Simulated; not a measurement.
The system is MoPt.

```xyz
2
Lattice="2.8215 0.0000 0.0000 -1.4107 2.4435 0.0000 0.0000 0.0000 4.5271" Properties=species:S:1:pos:R:3 pbc="T T T"
Pt    0.0000    1.6290    2.2635
Mo    1.4107    0.8145    0.0000
```

The cell comes from a database or a generator and needn't be the stable form of this composition.

```yaml
Program: an electronic-structure code
Task: relaxation of cell and atoms
Functional: r2SCAN
Potentials_or_basis: built-in PAW
Cutoff: "500 eV (not typed: the program's choice for these potentials)"
k_mesh: 11 × 11 × 6
Occupations: fermi-dirac, width 0.05 eV
Spin: no spin polarisation
```

At the start: volume 15.61 Å³/atom.

Task: How do energy, volume and symmetry change on relaxing?

Result: It ends after 5 steps and the volume is 15.23 Å³/atom (-2.4 %); space group P-6m2 (No. 187, to 0.05 Å).

Step by step:
```tsv
step	energy change (eV)	largest force (eV/Å)	volume (Å³)
1	0.0000	0.0000	31.21
2	-0.0167	0.0000	30.53
3	-0.0170	0.0000	30.45
4	-0.0170	0.0000	30.45
5	-0.0166	0.0000	30.45
```

Final structure:
```cif
data_structure
_symmetry_space_group_name_H-M 'P 1'
_symmetry_Int_Tables_number 1
_cell_length_a 2.7921
_cell_length_b 2.7921
_cell_length_c 4.5105
_cell_angle_alpha 90.000
_cell_angle_beta 90.000
_cell_angle_gamma 120.000
_cell_volume 30.45
loop_
_atom_site_label
_atom_site_type_symbol
_atom_site_fract_x
_atom_site_fract_y
_atom_site_fract_z
_atom_site_occupancy
Pt1 Pt 0.33333 0.66667 0.50000 1
Mo1 Mo 0.66667 0.33333 0.00000 1
```

Caveat: the plane-wave basis is chosen anew once the cell has moved, so the energies of steps on either side of that aren't comparable; the PAW data sets come from PBE, with cores solved anew for the run's functional, which leaves a small shift of forces and pressure.

Time and hardware: the r2SCAN cell relaxation behind this (2 atoms in its input) took 27 s of wall time on 2 threads of Arm Neoverse V2, with a peak memory of 0.45 GiB. Command: `dft run input.yaml --threads 2 --pin off --max-ram 5632MiB --backend cpu --events-out ev --progress --plain --runs-dir out`. The host was shared, and the program was a development build.
